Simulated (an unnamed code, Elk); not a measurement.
## LiH (Fm-3m): two all-electron programs compared

```
Li H
1.0
     0.00000    2.03675    2.03675
     2.03675    0.00000    2.03675
     2.03675    2.03675    0.00000
Li H
1 1
Direct
  0.00000 0.00000 0.00000
  0.50000 0.50000 0.50000
```

Cell and positions are as listed in the database, not relaxed. Both programs use LDA, scalar-relativistic bands, a 10×10×10 mesh for the density and a 20×20×20 mesh for the levels. Elk 11.2.3 with local patches: APW+lo, RKmax 7.5, extra and conduction local orbitals on the fine mesh. The unnamed code: LAPW with a basis error target of 1 meV/atom.

**Question.** Elk gives a gap of 2.659 eV and a least direct gap of 2.659 eV on the mesh. What does the unnamed code give?

**Answer.** 2.658 and 2.658 eV: differences of -1 and -1 meV.

**Question.** How do the interband spectra along x compare, as means of ε₂ over windows of 3 eV (independent particles; Gaussian lines of σ = 0.15 eV in the unnamed code, Lorentzian lines of half width 0.14 eV in Elk)?

**Answer.** 

```csv
window (eV),Elk,unnamed code,unnamed code/Elk
3 to 6,4.37,4.55,1.04
6 to 9,4.43,4.68,1.06
9 to 12,1.20,1.13,0.95
12 to 15,0.54,0.52,0.97
15 to 18,0.21,0.19,0.93
```

Lorentzian tails move some weight between windows, most of all next to a gap or a strong peak.

No band mass at Γ could be compared: the edges lie elsewhere.

Limits of these numbers: semilocal gaps are low, and what follows the gap (onsets, screening, light masses) shifts with it.

Cost (inputs of 2 atoms; wall time, on one thread of Arm Neoverse V1): LDA band structure in the unnamed code, 17 s. The hosts were shared with other jobs. The unnamed code was a development build.
